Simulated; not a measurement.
What strain does to ZrNBr (Pmmn)

A 6-atom cell of ZrNBr started from a crystallographic database, relaxed with r2SCAN+rVV10. Space group Pmmn (No. 59), orthorhombic; conventional cell a = 3.612 Å, b = 4.103 Å, c = 8.698 Å, 21.49 Å³ an atom. Zr is surrounded by 4 N at 2.14–2.15 Å and 2 Br at 2.76 Å; Br is surrounded by 2 Zr at 2.76 Å; N is surrounded by 4 Zr at 2.14–2.15 Å.

The axes x, y and z are those of this cell:
```
Zr Br N
1.0
     3.61160    0.00000    0.00000
     0.00000    4.10342    0.00000
     0.00000    0.00000    8.69849
Zr Br N
2 2 2
Direct
  0.00000 0.50000 0.10172
  0.50000 0.00000 0.89828
  0.50000 0.50000 0.34147
  0.00000 0.00000 0.65853
  0.50000 0.50000 0.96802
  0.00000 0.00000 0.03198
```

Unstrained: The PBE gap is direct at Γ: 1.819 eV. The lowest empty level at Z lies only 0 meV higher, so the place of the conduction bottom isn't settled. r2SCAN gives a direct gap of 2.216 eV at Γ. The lowest empty level at Z lies only 0 meV higher, so the place of the conduction bottom isn't settled. HSE06 gives a direct gap of 2.879 eV at Γ. The lowest empty level at Z lies only 0 meV higher, so the place of the conduction bottom isn't settled. Meshes: PBE 8×6×4, r2SCAN 8×6×4, HSE06 4×4×2. Strains are changes of length per length, and xy shears are angles. After each strain the atoms were relaxed again with r2SCAN+rVV10 within the symmetry that the strain leaves, so tilts or polar shifts that break it weren't tested; points keep the names that they have in the unstrained zone. No spin polarisation and no zero-point or thermal motion.

Changes of the least gap in eV (an overlap counts as a negative gap):

| strain | volume change (%) | space group | PBE | r2SCAN | HSE06 |
| --- | --- | --- | --- | --- | --- |
| xy shear, engineering strain (angle) -3.57 % | 0.0 | P2/c | -0.068 | -0.070 | -0.075 |
| uniaxial +5.01 % along z | +5.0 | Pmmn | +0.029 | +0.028 | +0.029 |

Xy shear, engineering strain (angle) -3.57 %. HSE06: the gap goes from 2.879 to 2.804 eV (-0.075 eV). Stress change with PBE, compression positive: xx -0.02, yy -0.03, zz +0.03, xy +2.69 GPa.

Uniaxial +5.01 % along z, other directions held. HSE06: the gap goes from 2.879 to 2.908 eV (+0.029 eV). Stress change with PBE, compression positive: xx -0.45, yy -0.54, zz -1.02 GPa.

The runs are scalar-relativistic, without spin-orbit coupling.

The meshes of the hybrids are coarse, so their gaps aren't converged to the digits shown.

Wall-clock times with 6 atoms in the input: PBE single point (3 runs), 9.2 to 14 s each; r2SCAN single point (3 runs), 21 to 26 s each; HSE06 single point (3 runs), 2.7 to 3.3 min each. They ran on 4 threads of Intel Xeon at 2.5 GHz (Skylake/Cascade Lake). Launch command: `dft run input.yaml --threads 4 --pin off --max-ram 4608MiB --backend cpu --events-out ev --progress --plain --runs-dir out`. Each time covers all that its run computed. The hosts were shared, so the times are rough. The program was a development build.
